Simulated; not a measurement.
## Computed properties of BeSO4

```yaml
crystal:
  lattice:
    - [-2.24500, 2.24500, 3.45000]
    - [2.24500, -2.24500, 3.45000]
    - [2.24500, 2.24500, -3.45000]
  atoms:
    - { symbol: Be, position: [0.75000, 0.25000, 0.50000] }
    - { symbol: S, position: [0.00000, 0.00000, 0.00000] }
    - { symbol: O, position: [0.36400, 0.00200, 0.10600] }
    - { symbol: O, position: [0.99800, 0.10400, 0.36200] }
    - { symbol: O, position: [0.89600, 0.25800, 0.89400] }
    - { symbol: O, position: [0.74200, 0.63600, 0.63800] }
```

Atoms are numbered in the order listed.

The conventional cell has a = 4.490 Å, b = 4.490 Å, c = 6.900 Å, α = 90.00°, β = 90.00°, γ = 90.00°. Be (atom 1) has 4 O at 1.56 Å as nearest neighbours. S (atom 2) has 4 O at 1.50 Å as nearest neighbours. O (atom 3) has 1 S at 1.50 Å and 1 Be at 1.56 Å as nearest neighbours.

The cell comes from COD entry 1528540, which wasn't checked; take it as a given geometry.

Methods: DFT, PBE, all-electron LAPW, scalar-relativistic; DFT, PBE, PAW with the program's default frozen-core files, scalar-relativistic.

For LAPW: a Γ-centred 7×7×8 k mesh, Fermi–Dirac smearing of 0.03 eV, basis error target 1 meV/atom, no spin polarisation; this mesh doesn't keep the crystal's whole symmetry, which leaves small spurious terms. PAW takes a cutoff of 420 eV at this cell. The runs share mesh, smearing and spin set-up. Values come from LAPW unless marked.

```json
{
  "Pressure at this cell": "44.5 kbar",
  "Band gap": "6.93 eV, indirect from M (0.5, 0.5, -0.5) to Γ",
  "Stress xx, yy, zz (compression positive)": "6.53, 6.53, 0.30 GPa",
  "Largest force": "1.902 eV/Å on O4",
  "Smallest direct gap on the path": "7.10 eV",
  "Löwdin charges (with 0.69 e of the cell spilling out of the atomic basis, so their sizes and signs hang on that basis)": "Be1 1.58, S2 2.49, O3 -0.85 e",
  "Bader charges (from the PAW run)": "Be1 +1.75, S2 +3.90, O3 -1.41 e",
  "Volume per atom": "78.2 bohr³"
}
```

Of two timed runs behind this (inputs of 6 atoms), the shorter needed 61 s of wall time and the longer 7.9 min, on 2 threads (processor not recorded). The program was a development build.
